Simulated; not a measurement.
# TaP (I4_1md): further runs

The runs below take TaP through single point, with PBE.

All numbers are computed with an electronic-structure code; they aren't measurements. Logs are shortened: lines on timing, memory, paths and dates and some standing lists are left out, and cuts for length are marked.

**1. The crystal as given**

The structure is tetragonal, space group I4_1md (No. 109). The conventional cell has a = 3.325 Å, b = 3.325 Å, c = 11.401 Å, α = 90.00°, β = 90.00°, γ = 90.00°. Around Ta (site symmetry 2mm) lie 6 P at 2.53 to 2.54 Å. Around P (site symmetry 2mm) lie 6 Ta at 2.53 to 2.54 Å.

The cell is a database's computed one.

**2. Single point, PBE**

input.yaml

```yaml
crystal:
  lattice:
    - [-1.6624996, 1.6624996, 5.70069652]
    - [1.6624996, -1.6624996, 5.70069652]
    - [1.6624996, 1.6624996, -5.70069652]
  atoms:
    - { symbol: Ta, position: [0.74958442, 0.74958442, 0.0] }
    - { symbol: Ta, position: [0.49958442, 0.99958442, 0.5] }
    - { symbol: P, position: [0.16641757, 0.16641757, 0.0] }
    - { symbol: P, position: [0.91641757, 0.41641757, 0.5] }
hamiltonian:
  xc: pbe
  pseudopotentials: { kind: paw }
kpoints:
  mp_grid: { grid: [11, 11, 11] }
scf:
  occupations: { method: gaussian, width: 0.027 }
output:
  forces: true
  stress: true
  eigenvalues: true
```

Potentials or basis: built-in PAW.

Run with:

```sh
$ dft run input.yaml --threads 2 --pin off --max-ram 5632MiB --backend cpu --events-out ev --progress --plain --runs-dir out
```

The log of the run:

```text
Warning: RAYON_NUM_THREADS=2 ignored (pool sized by the plan → 2); use --threads N
basis.fft_grid_basis auto: the FFT boxes are laid along the combinations [[1, 0, 1], [0, 1, 1], [0, 0, 1]] of the cell's own vectors, 3.325, 3.325 and 6.167 Å long. The dense box has 24×24×45 points. Along the cell's own vectors, as sized, it would have 45×45×45, 3.52 times as many. Of the 8 symmetry operations that the crystal satisfies within crystal.symmetry.tolerance (time reversal apart; of a slab, those that keep its plane) the dense box along the cell's own vectors carries 8, and the one as laid loses 6 of those. basis.fft_grid_basis: typed keeps the cell's own vectors: state it where this run's energies or levels are differenced outside the engine with another run's, or held beside a run that keeps those vectors.
Engine: dft, aarch64-unknown-linux-gnu
Pseudopotentials: kind: paw
Pseudopotential: Ta, paw, valence charge 13, recommended cutoff 420 eV (normal), Ta.paw
Pseudopotential: P, paw, valence charge 5, recommended cutoff 420 eV (normal), P.paw
Functional definition: PBE
  parameter kappa = 0.804
  parameter beta = 0.06672455060314922
  exchange = pbe_x(kappa = kappa, mu = beta*pi^2/3)
  correlation = pbe_c(beta = beta)
Crystal: 4 atoms, lattice volume = 63.025 Å³
Basis set: ecut = 420 eV, 1215 PW (Γ), FFT grids on a1+a3, a2+a3, a3, exchange–correlation on 48×48×90 points (8 copies of the dense FFT grid, shifted against one another)
Bands: 22, of which v1, the nominal top of the filled ones, is band 18 counted from 1 (17 counted from 0)
Symmetry: 8 space group operations
Space group: I41md (ITA 109), of the structure as read, at distance tolerance 4.0e-5 Å
k-points: 126 of 1331 (time reversal used)
Non-local potential: Ta, projectors of the file, l = 0: 3, l = 1: 2, l = 2: 2, l = 3: 1
Non-local potential: P, projectors of the file, l = 0: 2, l = 1: 2, l = 2: 2
PAW form: soft (Blöchl's): semilocal exchange-correlation on the pseudo side does not see the compensation charge
PAW one-centre angular grid: Ta, 590 points (default); XC on 64 Gauss nodes
PAW one-centre angular grid: P, 110 points (default); XC on 64 Gauss nodes
Initial density: superposition of atomic densities (neutral atoms: chi_scale 0, normalization atom), corrected by the library's trained network
Initial wavefunctions: pseudopotential atomic-orbital guess
Functional: x = pbe(κ = 0.804, μ = 0.2195149727645171), c = pbe(β = 0.06672455060314922)
SCF iter   1: F=—  HF=-21379.707686 eV  |F-HF|=—  |Δ(HF+E_count)|=         —  Δρ=8.15e-3  dr2=3.60e-2  ethr=1.77e-3  ⟨swp⟩=6.1  Hψ=14428  notcnv=0
preconditioner: auto → Kerker (q_TF=auto, 2.485 Å⁻¹)  [metal: Δε(μ)=0.025 eV  Ē_g=7.235 eV  σ=0.027 eV  W_gap=0.48  n_scr=12 (ndim 8)  ℏωp=20.9 eV  f_vac=0.000  D(μ)=0.45/eV (n_scr^D=2)]
SCF iter   2: F=—  HF=-21379.703977 eV  |F-HF|=—  |Δ(HF+E_count)|=   3.71e-3  Δρ=4.32e-3  dr2=7.93e-3  ethr=1.00e-4  ⟨swp⟩=2.0  Hψ=4280  notcnv=0
SCF iter   3: F=—  HF=-21379.703956 eV  |F-HF|=—  |Δ(HF+E_count)|=   2.07e-5  Δρ=9.14e-4  dr2=3.78e-4  ethr=2.20e-5  ⟨swp⟩=2.0  Hψ=4132  notcnv=0
SCF iter   4: F=—  HF=-21379.703964 eV  |F-HF|=—  |Δ(HF+E_count)|=   7.68e-6  Δρ=1.26e-4  dr2=1.16e-5  ethr=1.05e-6  ⟨swp⟩=2.3  Hψ=3928  notcnv=0
SCF iter   5: F=—  HF=-21379.703961 eV  |F-HF|=—  |Δ(HF+E_count)|=   3.18e-6  Δρ=2.23e-5  dr2=2.81e-7  ethr=3.22e-8  ⟨swp⟩=2.0  Hψ=3969  notcnv=0
SCF iter   6: F=-21379.703961 eV  HF=-21379.703961 eV  |F-HF|=2.30e-9  |Δ(HF+E_count)|=   5.85e-8  Δρ=3.76e-6  dr2=8.77e-9  ethr=2.78e-10  ⟨swp⟩=5.2  Hψ=12147  notcnv=0
SCF 1 converged in 6 iterations: F = -21379.703961 eV  dr2 = 8.77e-9
SCF converged after 6 iterations
Free energy (F): -21379.703961 eV
Harris-Foulkes:  -21379.703961 eV  (|F-HF|=2.30e-9)
Internal energy: -21379.703730 eV  (E = F + TS)
E sigma→0 (E₀):  -21379.703846 eV
Entropy (-TS):   -0.000231 eV (-0.058 meV/atom)
Fermi energy:    16.029355 eV
--- Per-component energies (eV) ---
  E_band       = -210.172009
  E_kinetic    = 880.277875
  E_local      = -1407.389878  (includes V_loc(G=0)·N_el)
  E_nonlocal   = 96.319281
  E_hartree    = 499.252717
  E_xc         = -564.418316
  E_vxc        = -535.697795  (∫ρ·V_xc dr)
  E_paw        = -17932.573770  (= ΣΔE_a)
  E_vpaw       = -242.185479  (= ΣTr[D̂ρ^β])
  E_aug_tail   = 0.000315  (compensation charges beyond the density's cutoff)
  E_ewald      = -2951.171955
  E_smearing   = -0.000231  (= −TS)
  E_closure    = 0.000000  (closes the sum)
  Σ components = -21379.703961   (vs F -21379.703961, Δ=0.00e0)
--- Forces (eV/Å), atoms counted from 1 ---
  atom   1  Ta    -0.00000000     0.00000000    -0.01310969
  atom   2  Ta     0.00000000     0.00000000    -0.01310969
  atom   3  P     -0.00000000     0.00000000     0.01311389
  atom   4  P      0.00000000    -0.00000000     0.01311389
  max |Σ_I F_I| component: 8.41e-6 eV/Å
--- Stress (GPa, compression-positive) ---
        1.940104       0.000000      -0.000000
        0.000000       1.940104       0.000000
       -0.000000       0.000000       1.240435
  P = ⅓ Tr σ = 1.7069 GPa (17.069 kbar)
--- Band table (eV; the first three rows and the last of 126) ---
  k-point 0: bands = ["-51.9835", "-51.9679", "-18.6803", "-18.5318", "-18.5318", "-18.3906", "-18.3906", "-18.3517", "2.3249", "5.1081", "8.9818", "12.6481", "13.4939", "13.4939", "13.5377", "14.0487", "14.3972", "14.3972", "17.0877", "18.0341", "18.6118", "19.2009"]
  k-point 1: bands = ["-51.9820", "-51.9671", "-18.6715", "-18.5507", "-18.5460", "-18.4100", "-18.4050", "-18.3499", "2.5709", "5.2064", "9.1121", "12.2627", "13.1938", "13.2666", "13.2815", "13.8704", "14.5416", "14.7323", "16.6752", "17.3715", "18.7256", "18.8854"]
  k-point 2: bands = ["-51.9781", "-51.9650", "-18.6538", "-18.5993", "-18.5769", "-18.4553", "-18.4420", "-18.3528", "3.2483", "5.4082", "9.5960", "11.3314", "12.0871", "12.5702", "12.7558", "14.0900", "15.0463", "15.1935", "16.3317", "16.4625", "18.2824", "19.4822"]
  k-point 125: bands = ["-51.9753", "-51.9750", "-18.5644", "-18.5360", "-18.5182", "-18.5086", "-18.3995", "-18.3829", "3.5096", "3.5352", "11.3367", "11.4438", "12.4920", "12.8165", "13.0660", "13.5008", "14.7592", "15.3092", "17.1218", "17.9661", "18.3985", "18.8534"]
```

Run time: 8.4 s. Hardware: 2 threads of Arm Neoverse V1, shared host; peak memory 0.45 GiB.

Results:

```yaml
Free_energy: -21379.7040 eV
Pressure: 1.7 GPa
Largest_force: 0.013 eV/Å
Band_gap_on_the_k_mesh: none (metal or under the smearing width)
```

Forces in eV/Å, atoms in the order of the input:
```
Ta   0.000  0.000 -0.013
Ta   0.000  0.000 -0.013
P    0.000  0.000  0.013
P    0.000  0.000  0.013
```

Levels at points of the mesh, in eV from the Fermi level:
```csv
k point,band 16,band 17,band 18,band 19,band 20,band 21
"(0.00, 0.00, 0.00)",-1.98,-1.63,-1.63,1.06,2.00,2.58
```

The run has no spin-orbit coupling, so splittings on Ta are missing.

**3. Single point, PBE**

input.yaml, as its differences from that of step 2:

```diff
@@ -16,3 +16,3 @@
 scf:
-  occupations: { method: gaussian, width: 0.027 }
+  occupations: { method: gaussian, width: 0.028 }
 output:
```

Potentials or basis: built-in PAW.

Run with:

```sh
$ dft run input.yaml --threads 2 --pin off --max-ram 5632MiB --backend cpu --events-out ev --progress --plain --runs-dir out
```

Run time: 8.6 s. Hardware: 2 threads of Arm Neoverse V1, shared host; peak memory 0.45 GiB.

Results (log left out):

- Free energy: -21379.7040 eV
- Pressure: 1.7 GPa
- Largest force: 0.013 eV/Å
- Band gap on the k mesh: none (metal or under the smearing width)

Forces in eV/Å, atoms in the order of the input:
```
Ta   0.000  0.000 -0.013
Ta   0.000  0.000 -0.013
P    0.000  0.000  0.013
P    0.000  0.000  0.013
```

Stress tensor (GPa, compression positive):
```
1.94 0.00 0.00
0.00 1.94 0.00
0.00 0.00 1.24
```

Levels at points of the mesh, in eV from the Fermi level:
```csv
k point,band 15,band 16,band 17,band 18,band 19,band 20,band 21,band 22
"(0.00, 0.00, 0.00)",-2.49,-1.98,-1.63,-1.63,1.06,2.01,2.58,3.17
```

Spin-orbit coupling is left out, which matters for the levels of Ta.
